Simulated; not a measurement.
Input of a run:

File input.yaml:

```yaml
crystal:
  lattice:
    - [-2.0437191904, 2.0437191904, 5.0633895075]
    - [2.0437191904, -2.0437191904, 5.0633895075]
    - [2.0437191904, 2.0437191904, -5.0633895075]
  atoms:
    - { symbol: Eu, position: [0.0, 0.0, 0.0], spin: 5.2888888889 }
    - { symbol: As, position: [0.36459661, 0.36459661, 0.0] }
    - { symbol: As, position: [0.63540339, 0.63540339, 0.0] }
    - { symbol: Ni, position: [0.25, 0.75, 0.5], spin: 0.7555555556 }
    - { symbol: Ni, position: [0.75, 0.25, 0.5], spin: 0.7555555556 }
hamiltonian:
  xc: pbe
  pseudopotentials: { kind: paw }
magnetization:
  spin_polarized: true
  initial_magnetization: 6.8
  spin_locking: { lock_magnetization: hard }
kpoints:
  mp_grid: { grid: [8, 8, 8] }
scf:
  occupations: { method: fermi_dirac, width: 0.05 }
  lower_state_search: "off"
output:
  forces: true
  stress: true
  eigenvalues: true
  write_density: true
  write_potential: true
  elf: true
  volumetric_format: npy
```

Potentials or basis: built-in PAW.

The run is started by

```console
$ dft run input.yaml --threads 2 --pin off --max-ram 5632MiB --backend cpu --events-out ev --progress --plain --runs-dir out
```

(1) What does it give for the largest force?

(2) What does it give for the pressure?

Answers

(1) 0.320 eV/Å.

(2) 1.9 GPa.

Caveat: spin-orbit coupling is left out, which moves the levels of the heavy elements; the total moment is fixed, so each spin has its own Fermi level; without U or exact exchange the f levels are misplaced, which can close gaps and shift moments and volumes; the thresholds are loose for stress.

The PBE single point behind this (5 atoms in its input) took 68 s of wall time on 2 threads of Arm Neoverse V1, with a peak memory of 0.69 GiB. The host was shared, and the program was a development build.
